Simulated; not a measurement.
Runs of the program on Si2Ni. The structure is cubic, space group Fm-3m (No. 225). The conventional cell has a = 5.406 Å, b = 5.406 Å, c = 5.406 Å, α = 90.00°, β = 90.00°, γ = 90.00°. Around Ni (site symmetry m-3m) lie 8 Si at 2.34 Å. Si (site symmetry -43m) is surrounded by 4 Ni at 2.34 Å.

```csv
task,level,potentials or basis,U,cutoff (eV),basis error allowed,gap on the mesh (eV),pressure (GPa),moment (μB),V0 of scaled cells (Å³/atom),B0 (GPa)
equation of state,PBEsol,"all-electron LAPW, scalar-relativistic",-,-,0.001 eV/atom,-,-,-,(c),(a)
band structure,PBEsol,"all-electron LAPW, inner shells corrected to Dirac's equation",-,269,0.002 eV/atom,-,-0.9,0.00,-,-
band structure,PBE,"all-electron LAPW, scalar-relativistic",-,269,0.002 eV/atom,-,3.8,0.00,-,-
density of states,PBEsol+U,"all-electron LAPW, scalar-relativistic",Ni d U = 8 eV,269,0.002 eV/atom,none,-1.1,0.00,-,-
density of states,PBEsol+U,"all-electron LAPW, scalar-relativistic",Ni d U = 6 eV,269,0.002 eV/atom,none,-1.2,0.00,-,-
band structure,PBEsol,"all-electron LAPW, scalar-relativistic",-,269,0.002 eV/atom,-,-0.9,0.00,-,-
band structure,PBEsol,all-electron PAW datasets made for the crystal,-,320,-,-,-0.9,0.00,-,-
single point,PBEsol,"all-electron LAPW, scalar-relativistic",-,293,0.001 eV/atom,none,-0.9,0.00,-,-
equation of state,LDA,"all-electron LAPW, scalar-relativistic",-,-,0.002 eV/atom,-,-,-,12.80,161
band structure,LDA,"all-electron LAPW, scalar-relativistic",-,269,0.002 eV/atom,-,-4.3,0.00,-,-
density of states,PBEsol+U,"all-electron LAPW, scalar-relativistic",Ni d U = 2 eV,269,0.002 eV/atom,none,-1.1,0.00,-,-
band structure,r2SCAN,"all-electron LAPW, scalar-relativistic",-,269,0.002 eV/atom,-,(b),0.00,-,-
```

Alike in all rows: spin collinear, ferromagnetic start; cell as given; k mesh 9 × 9 × 9; smearing fermi-dirac 0.05 eV.

Estimate the missing entries.

(a) 155; (b) -1.5; (c) 13.09.

Caveats: the magnetic state may not be the lowest (some runs); U is the effective U less J, on atomic orbitals that reach past the spheres (some runs); the U is typed as a test and isn't derived for this compound (some runs).

A k mesh can miss the band edges.

A gap of «none» marks a metal or a gap under the smearing width.

Not every run made on this cell is shown here.

Time and hardware: 12 timed runs behind this (inputs of 3 atoms) took 9.1 to 62 s of wall time each (median 14 s), on 4 threads of various AMD EPYC, Arm Neoverse and Intel Xeon processors. Among them: PBEsol single point, 9.1 s; PBE band structure, 11 s; LDA band structure, 12 s; r2SCAN band structure, 18 s; LDA equation of state, 50 s; PBEsol equation of state, 62 s. This isn't a like-for-like benchmark. The hosts were shared, so the times are rough. The program was a development build.
